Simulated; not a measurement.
Input deck for the program, then the block of the output on the nuclei.

The start is an entry of the Crystallography Open Database (COD).

```yaml
crystal:
  lattice:
    - [7.57, 0.0, 0.0]
    - [0.0, 7.341, 0.0]
    - [0.0, 0.0, 7.754]
  atoms:
    - { symbol: W, position: [0.03, 0.25, 0.468] }
    - { symbol: W, position: [0.47, 0.75, 0.968] }
    - { symbol: W, position: [0.53, 0.25, 0.032] }
    - { symbol: W, position: [0.97, 0.75, 0.532] }
    - { symbol: W, position: [0.029, 0.25, 0.969] }
    - { symbol: W, position: [0.471, 0.75, 0.469] }
    - { symbol: W, position: [0.529, 0.25, 0.531] }
    - { symbol: W, position: [0.971, 0.75, 0.031] }
    - { symbol: O, position: [0.004, 0.25, 0.738] }
    - { symbol: O, position: [0.496, 0.75, 0.238] }
    - { symbol: O, position: [0.504, 0.25, 0.762] }
    - { symbol: O, position: [0.996, 0.75, 0.262] }
    - { symbol: O, position: [0.0, 0.0, 0.0] }
    - { symbol: O, position: [0.5, 0.0, 0.5] }
    - { symbol: O, position: [0.5, 0.5, 0.5] }
    - { symbol: O, position: [0.0, 0.5, 0.0] }
    - { symbol: O, position: [0.0, 0.0, 0.5] }
    - { symbol: O, position: [0.5, 0.0, 0.0] }
    - { symbol: O, position: [0.5, 0.5, 0.0] }
    - { symbol: O, position: [0.0, 0.5, 0.5] }
    - { symbol: O, position: [0.015, 0.25, 0.224] }
    - { symbol: O, position: [0.485, 0.75, 0.724] }
    - { symbol: O, position: [0.515, 0.25, 0.276] }
    - { symbol: O, position: [0.985, 0.75, 0.776] }
    - { symbol: O, position: [0.269, 0.25, 0.973] }
    - { symbol: O, position: [0.231, 0.75, 0.473] }
    - { symbol: O, position: [0.769, 0.25, 0.527] }
    - { symbol: O, position: [0.731, 0.75, 0.027] }
    - { symbol: O, position: [0.278, 0.25, 0.529] }
    - { symbol: O, position: [0.222, 0.75, 0.029] }
    - { symbol: O, position: [0.778, 0.25, 0.971] }
    - { symbol: O, position: [0.722, 0.75, 0.471] }
kpoints:
  mp_grid: { grid: [3, 3, 3] }
scf:
  occupations: { method: fermi_dirac, width: 0.02 }
hamiltonian:
  xc: pbe
  pseudopotentials: { kind: paw }
output:
  forces: true
  stress: true
  populations: true
  efg: { quadrupole_moments_barn: { O: -0.02558 }, contact_densities: true }
  write_density: true
  write_potential: true
  elf: true
  volumetric_format: npy
relax:
  f_tol: 0.02
  max_steps: 60
```

```sh
dft run input.yaml --threads 4 --pin off --max-ram 8192MiB --backend cpu --events-out ev --progress --plain --runs-dir out
```

The run relaxes the ions first, and the block belongs to the relaxed positions.

Of the output, the block on the nuclei alone is shown; the set-up, the SCF iterations, energies, forces and stress are cut. One atom of each set with nearly equal values is shown.

```
--- PAW observables at the nuclei: V_zz in 10²¹ V/m², potentials from the cell's mean, atoms counted from 1 ---
  atom   1  W  V_zz =   +14.917386   η = 0.8767   by run symmetry: allowed
            electrostatic potential = -14800.475367 V   contact ρ = 8822151.497828 e/Å³
  atom   5  W  V_zz =   +14.840888   η = 0.8871   by run symmetry: allowed
            electrostatic potential = -14800.474890 V   contact ρ = 8822151.476294 e/Å³
  atom   9  O  V_zz =    +2.107055   η = 0.2728   by run symmetry: allowed   C_q = -1.3033 MHz
            electrostatic potential = -623.610416 V   contact ρ = 2158.077020 e/Å³
  atom  13  O  V_zz =    +5.459369   η = 0.1426   by run symmetry: allowed   C_q = -3.3767 MHz
            electrostatic potential = -623.714834 V   contact ρ = 2156.842385 e/Å³
  atom  25  O  V_zz =    +3.490965   η = 0.4556   by run symmetry: allowed   C_q = -2.1592 MHz
            electrostatic potential = -623.658101 V   contact ρ = 2157.559956 e/Å³
```

The relaxation (7 steps) took 85 s of wall time (5 min of CPU time) and 1.8 GiB at its peak, on 4 threads of Intel Xeon Platinum 8259CL CPU @ 2.50GHz (Skylake/Cascade Lake) (x86_64; 48 cores open to the job, memory cap 8.0 GiB, no GPU), a shared host with a load of 0.6 a core.

At this cell the PBE pressure is 11 GPa, so with PBE the cell would grow if it were relaxed. The entry's cell may itself be off. Without spin–orbit coupling the gradients at and beside W can be off by some per cent, at some sites by more.
